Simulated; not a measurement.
TiPd: the effect of functional

The system is TiPd.

```
Pd Ti
1.0
     2.77667    0.00000    0.00000
     0.00000    2.77667    0.00000
     0.00000    0.00000    3.81352
Pd Ti
1 1
Direct
  0.50000 0.50000 0.50000
  0.00000 0.00000 0.00000
```

The cell comes from a database or a generator and needn't be the stable form of this composition.

The cell isn't the ideal one: volume scaled by 0.96.

Alike in all runs:

```yaml
Program: an electronic-structure code
Task: single point
Potentials_or_basis: all-electron LAPW, scalar-relativistic
Cutoff: 261 eV (chosen from the basis error)
Basis_error_allowed: 0.001 eV/atom
k_mesh: 9 × 9 × 7
Occupations: fermi-dirac, width 0.05 eV
Spin: no spin polarisation
```

| functional | pressure (GPa) |
| --- | --- |
| LDA | -2.4 |
| PBEsol | 3.1 |
| r2SCAN | ? |

**Question.** What does the run with functional r2SCAN give?

**Answer.** Pressure 7.4 GPa.

Wall time of the runs with 2 atoms in the input: PBEsol single point, 22 s; LDA single point, 26 s; r2SCAN single point, 27 s. They ran on one thread of Intel Xeon at 2.7 GHz. Each time covers all that its run computed. The hosts were shared with other jobs. The program was a development build.
